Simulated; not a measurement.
A plane-wave DFT run (scalar-relativistic PAW potentials unless the input names others): input and command.

```yaml
crystal:
  lattice:
    - [3.7140439128, 0.0, 0.0]
    - [-1.8570219564, 3.2164563792, 0.0]
    - [0.0, 0.0, 6.5403415375]
  atoms:
    - { symbol: Pt, position: [0.0, 0.0, 0.0] }
    - { symbol: Se, position: [0.6666666667, 0.3333333333, 0.7990307773] }
    - { symbol: Se, position: [0.3333333333, 0.6666666667, 0.2009692227] }
basis:
  ecutwfc: 420
kpoints:
  mp_grid: { grid: [12, 12, 4] }
hamiltonian:
  xc: pbe
scf:
  occupations: { method: gaussian, width: 0.02 }
  max_iter: 5
output:
  forces: true
  eigenvalues: true
  stress: true
relax:
  adjacent_minimum: "off"
  f_tol: 0.008
  max_steps: 40
  cell: { stress_tol: 0.015, fix: [a, b, gamma] }
```

```bash
dft run input.yaml --threads 1 --pin off --max-ram 2560MiB --backend cpu --events-out ev --progress --plain --runs-dir out
```

Abridged log:
```
The last accepted step is kept in <dir> (removed where the run ends without a failure and the disk answers)
Pseudopotentials: kind: paw
Pseudopotential: Pt, paw, valence charge 18, recommended cutoff 420 eV (normal)
Pseudopotential: Se, paw, valence charge 16, recommended cutoff 420 eV (normal)
Functional definition: PBE
Crystal: 3 atoms, lattice volume = 78.131 Å³
Basis set: ecut = 420 eV, 1545 PW (Γ), exchange–correlation on 50×50×90 points (8 copies of the dense FFT grid, shifted against one another)
Bands: 30, of which v1, the nominal top of the filled ones, is band 25 counted from 1 (24 counted from 0)
Symmetry: 12 space group operations
Space group: P-3m1 (ITA 164), of the structure as read, at distance tolerance 4.3e-5 Å
k-points: 69 of 576
Initial density: superposition of atomic densities (neutral atoms: chi_scale 0, normalization atom), corrected by the library's trained network
Initial wavefunctions: pseudopotential atomic-orbital guess
Functional: x = pbe(κ = 0.804, μ = 0.21951497), c = pbe(β = 0.06672455)
SCF iter   1: F=—  HF=-23462.359991 eV  |F-HF|=—  |Δ(HF+E_count)|=         —  Δρ=2.30e-3  dr2=2.66e-3  ethr=1.77e-3  ⟨swp⟩=6.3  Hψ=8335  notcnv=0
SCF iter   2: F=—  HF=-23462.360656 eV  |F-HF|=—  |Δ(HF+E_count)|=   6.65e-4  Δρ=1.05e-3  dr2=9.09e-4  ethr=5.33e-6  ⟨swp⟩=2.2  Hψ=3694  notcnv=0  defer=67
SCF iter   3: F=—  HF=-23462.360809 eV  |F-HF|=—  |Δ(HF+E_count)|=   1.53e-4  Δρ=5.88e-4  dr2=2.33e-4  ethr=1.82e-6  ⟨swp⟩=4.7  Hψ=10348  notcnv=0
SCF iter   4: F=—  HF=-23462.360887 eV  |F-HF|=—  |Δ(HF+E_count)|=   7.73e-5  Δρ=9.02e-5  dr2=7.30e-6  ethr=4.66e-7  ⟨swp⟩=4.1  Hψ=7055  notcnv=0
SCF iter   5: F=—  HF=-23462.360854 eV  |F-HF|=—  |Δ(HF+E_count)|=   3.24e-5  Δρ=2.68e-5  dr2=1.48e-6  ethr=1.46e-8  ⟨swp⟩=3.0  Hψ=6719  notcnv=0
```

Q: What is wrong with this input?

A: The fault is too few SCF iterations (scf.max_iter: not typed → 5, the first being the value of the sound run). Setting it back cures it. The log, from which this was withheld above, says: «Error: did not converge after 5 iterations: dr2 = 1.48e-6 (threshold 1.00e-7), under the density mixer `msr1`, which `scf.mixing.algorithm: auto` chose by the deck's other keys (type `scf.mixing.algorithm: msr1` to keep it); raise `scf.max_iter`, which need not help a stalled SCF, or adjust the mixing (`scf.mixing`) or, under a smearing, its width (`scf.occupations.width` …» The run stopped without converging. A reference run from the same start on usual settings converged, and the end of its own relaxation has pressure 0.91 GPa, largest force 0.001 eV/Å, gap on the mesh 1.04 eV (its cell was held, or driven to that pressure on purpose).

The run took 7.8 s on 1 thread of Intel(R) Xeon(R) Platinum 8259CL CPU @ 2.50GHz (Skylake/Cascade Lake) (shared host), peak memory 0.45 GiB.